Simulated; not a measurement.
**Ir on a Zr site in ZrO2**

Method: DFT PBE, scalar-relativistic, plane waves, PAW. Run with 420 eV cutoff, 2×2×2 k-mesh, Gaussian smearing of 0.01 eV, collinear spin.

Host crystal, relaxed:

```yaml
crystal:
  lattice:
    - [0.00000, 2.55791, 2.55791]
    - [2.55791, 0.00000, 2.55791]
    - [2.55791, 2.55791, 0.00000]
  atoms:
    - { symbol: Zr, position: [0.00000, 0.00000, 0.00000] }
    - { symbol: O, position: [0.25000, 0.25000, 0.25000] }
    - { symbol: O, position: [0.75000, 0.75000, 0.75000] }
```

Supercell of 24 atoms, rows in host cell vectors: 0 0 -2; 0 -2 0; -2 0 0. Atoms relax at the host's cell from a start displaced at random by 0.05 Å near the defect, so other minima may exist. The cell is small, so energies carry finite-size errors of tenths of an eV. The host's Kohn–Sham gap is 3.32 eV. Atoms are taken from and returned to the elements' standard states. Charged cells are corrected for image charges with the computed static dielectric tensor (mean 48.3) and aligned with the host's potential at far atoms (alignment terms reach 0.04 eV; the program doubts the alignment in some charges, where it is up to 0.04 eV). No band-filling term is added, and the Fermi level counts from the host's valence band top.

Spin-orbit coupling is left out, which matters for the bands and energies of heavy elements. Starting moments were lost in some runs.

Defect: Ir on a Zr site at (0.000, 0.000, 0.000) of the host cell.

Task: What is the formation energy of the neutral defect?

Result: 9.31 eV.

Task: Does the neutral defect carry a moment, and how do its surroundings relax?

Result: It changes the cell's moment by 1.00 μB. The nearest neighbours before are 8 O at 2.21 Å; after relaxation the atoms near the site are 2 O at 1.97 Å, 2 O at 2.04 Å, 2 O at 2.11 Å, 1 O at 2.85 Å, 1 O at 2.86 Å; the largest move is 0.48 Å.

Task: Charges +1, 0, -1 were computed. Which is stable where in the gap?

Result: Among the charges computed the stable one is +1 at the valence band top, changing to -1 at 1.20 eV. Levels between neighbouring charges: (+1/0) 1.48 eV, (0/-1) 0.92 eV.

Run times: 7 of the runs behind this took 0.93 to 91 s of wall time each (median 39 s), on 1 to 4 threads of Intel Xeon 6975P-C (Granite Rapids), where recorded. Among them: PBE single point, 0.93 s on 4 threads; PBE relaxation (3 runs), 74 to 91 s each on 4 threads. Launch command of the longest: `dft run input.yaml --threads 4 --pin off --max-ram 10240MiB --backend cpu --events-out ev --progress --plain --runs-dir out`. Each time covers all that its run computed. Some machines were shared with other jobs. The program was a development build.
